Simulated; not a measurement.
Runs of the program on BiTe3. It takes space group R3m (No. 160, trigonal). The conventional cell has a = 4.317 Å, b = 4.317 Å, c = 24.875 Å, α = 90.00°, β = 90.00°, γ = 120.00°. Around Bi (site symmetry 3m) lie 6 Te at 3.18 to 3.22 Å. Around Te (site symmetry 3m) lie 3 Bi at 3.18 Å and 3 Te at 3.27 Å. Around Te (site symmetry 3m) lie 3 Bi at 3.22 Å and 3 Te at 3.30 Å. Te (site symmetry 3m) has 6 Te at 3.27 to 3.30 Å as nearest neighbours. The cell comes from a database or a generator and needn't be the stable form of this composition.

| task | level | spin | cutoff (eV) | points for each segment of the path | gap on the mesh (eV) | pressure (GPa) | V0 of scaled cells (Å³/atom) | B0 (GPa) | largest force (eV/Å) |
| --- | --- | --- | --- | --- | --- | --- | --- | --- | --- |
| band structure | PBE | off | 420 | 14 | none | (a) | - | - | 0.07 |
| equation of state | PBE | off | 420 | - | - | - | 33.42 | 47 | - |
| equation of state | r2SCAN | off | 500 | - | - | - | 32.98 | 51 | - |
| band structure | PBEsol | SOC, no magnetisation | 420 | 14 | none | -1.9 | - | - | (b) |

Alike in all rows: potentials or basis built-in PAW; cell as given; k mesh 7 × 7 × 7; smearing fermi-dirac 0.05 eV.

Question: Estimate the missing entries.

Answer: (a) 0.0; (b) 0.10.

Caveats: spin-orbit coupling is left out, which moves the levels of the heavy elements (some runs); the cell was scaled at fixed shape and fractional positions, which overstates the stiffness of a crystal with free parameters, most of all of layers and chains (some runs); the PAW data sets were made with another functional, which shifts forces and pressure a little (some runs); the PAW data sets come from PBE, with cores solved anew for the run's functional, which leaves a small shift of forces and pressure (some runs).

A k mesh can miss the band edges, and rows without SOC leave out spin-orbit coupling on Bi, Te.

A gap of «none» marks a metal or a gap under the smearing width.

Wall times with 4 atoms in the input: PBE band structure, 52 s; PBE equation of state, 2.4 min; r2SCAN equation of state, 4.6 min; PBEsol band structure with spin-orbit coupling, 5.4 min. They ran on 2 threads of Intel Xeon at 2.5 GHz (Skylake/Cascade Lake). Launch command of the longest: `dft run input.yaml --threads 2 --pin off --max-ram 5632MiB --backend cpu --events-out ev --progress --plain --runs-dir out`. Each time covers all that its run computed. The hosts were shared, so the times are rough. The program was a development build.
